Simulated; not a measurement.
The cell is COD entry 1535971, as deposited and not checked against the literature; nothing was relaxed. Its inner coordinates are ideal values, not refined ones.

An input for TiBr2: DFT, PBE, PAW with the program's default frozen-core files, scalar-relativistic.

Command: `dft run input.yaml --threads 1 --pin off --max-ram 4096MiB --backend cpu --events-out ev --progress --plain --runs-dir out` The run took 26 s on 1 thread of Arm Neoverse V2 (shared host), peak memory 0.44 GiB.

```yaml
crystal:
  lattice:
    - [3.6290016496, 0.0, 0.0]
    - [-1.8145008248, 3.142807619, 0.0]
    - [0.0, 0.0, 6.492]
  atoms:
    - { symbol: Ti, position: [0.0, 0.0, 0.0] }
    - { symbol: Br, position: [0.3333333333, 0.6666666667, 0.25] }
    - { symbol: Br, position: [0.6666666667, 0.3333333333, 0.75] }
kpoints:
  mp_grid: { grid: [12, 12, 6] }
  band_path:
    path:
      - [0.0, 0.0, 0.0]
      - [0.5, 0.0, 0.0]
      - [0.3333333333, 0.3333333333, 0.0]
      - [0.0, 0.0, 0.0]
      - [0.0, 0.0, 0.5]
      - [0.5, 0.0, 0.5]
      - [0.3333333333, 0.3333333333, 0.5]
      - [0.0, 0.0, 0.5]
      - [0.5, 0.0, 0.5]
    npoints: 14
scf:
  occupations: { method: fermi_dirac, width: 0.05 }
hamiltonian:
  xc: pbe
  pseudopotentials: { kind: paw }
output:
  forces: true
  stress: true
  eigenvalues: true
  efg: { contact_densities: true }
  populations: true
  bader: true
  dos: { projected: true, de: 0.2, e_range: [-14, 8] }
  write_density: true
  write_potential: true
  elf: true
  volumetric_format: npy
```

Set-up and iterations as logged by the program (the results part is left out, to be predicted):

```
Engine: dft
Pseudopotentials: kind: paw
Pseudopotential: Ti, paw, valence charge 12, recommended cutoff 420 eV (normal)
Pseudopotential: Br, paw, valence charge 7, recommended cutoff 420 eV (normal)
Functional definition: PBE
  parameter kappa = 0.804
  parameter beta = 0.06672455060314922
  exchange = pbe_x(kappa = kappa, mu = beta*pi^2/3)
  correlation = pbe_c(beta = beta)
Crystal: 3 atoms, lattice volume = 74.043 Å³
Basis set: ecut = 420 eV, 1449 PW (Γ), exchange–correlation on 50×50×90 points (8 copies of the dense FFT grid, shifted against one another)
Bands: 17, of which v1, the nominal top of the filled ones, is band 13 counted from 1 (12 counted from 0)
Symmetry: 12 space group operations
Space group: P-3m1 (ITA 164), of the structure as read, at distance tolerance 4.2e-5 Å
k-points: 100 of 864
Non-local potential: Ti, projectors of the file, l = 0: 3, l = 1: 2, l = 2: 3, l = 3: 1
Non-local potential: Br, projectors of the file, l = 0: 2, l = 1: 2, l = 2: 2
PAW form: soft (Blöchl's): semilocal exchange-correlation on the pseudo side does not see the compensation charge
PAW one-centre angular grid: Ti, 590 points (default); XC on 64 Gauss nodes
PAW one-centre angular grid: Br, 110 points (default); XC on 64 Gauss nodes
Initial density: superposition of atomic densities (neutral atoms: chi_scale 0, normalization atom), corrected by the library's trained network
Initial wavefunctions: pseudopotential atomic-orbital guess
Functional: x = pbe(κ = 0.804, μ = 0.2195149727645171), c = pbe(β = 0.06672455060314922)
SCF iter   1: F=—  HF=-8069.090098 eV  |F-HF|=—  |Δ(HF+E_count)|=         —  Δρ=2.56e-3  dr2=9.14e-3  ethr=1.77e-3  ⟨swp⟩=6.0  Hψ=9180  notcnv=0
SCF iter   2: F=—  HF=-8069.090212 eV  |F-HF|=—  |Δ(HF+E_count)|=   1.14e-4  Δρ=1.07e-3  dr2=8.42e-4  ethr=3.51e-5  ⟨swp⟩=2.2  Hψ=3106  notcnv=0
SCF iter   3: F=—  HF=-8069.090081 eV  |F-HF|=—  |Δ(HF+E_count)|=   1.31e-4  Δρ=4.47e-4  dr2=4.23e-4  ethr=3.24e-6  ⟨swp⟩=2.5  Hψ=3053  notcnv=0
SCF iter   4: F=—  HF=-8069.090014 eV  |F-HF|=—  |Δ(HF+E_count)|=   6.67e-5  Δρ=1.77e-4  dr2=3.65e-5  ethr=1.63e-6  ⟨swp⟩=2.0  Hψ=2314  notcnv=0
SCF iter   5: F=—  HF=-8069.090002 eV  |F-HF|=—  |Δ(HF+E_count)|=   1.23e-5  Δρ=5.17e-5  dr2=2.01e-6  ethr=1.41e-7  ⟨swp⟩=2.2  Hψ=2482  notcnv=0
SCF iter   6: F=—  HF=-8069.090002 eV  |F-HF|=—  |Δ(HF+E_count)|=   9.76e-8  Δρ=2.10e-5  dr2=1.67e-7  ethr=7.72e-9  ⟨swp⟩=2.4  Hψ=3051  notcnv=0
SCF iter   7: F=-8069.090002 eV  HF=-8069.090002 eV  |F-HF|=4.48e-9  |Δ(HF+E_count)|=   4.12e-8  Δρ=4.05e-6  dr2=7.38e-9  ethr=3.85e-10  ⟨swp⟩=10.3  Hψ=12813  notcnv=0
```

(1) What pressure will this run report?

(2) How large will the largest force be?

(3) Is there a band gap?

Answers

(1) -0.96 GPa (positive in compression).

(2) 0.113 eV/Å.

(3) none: bands cross the Fermi level, a metal.
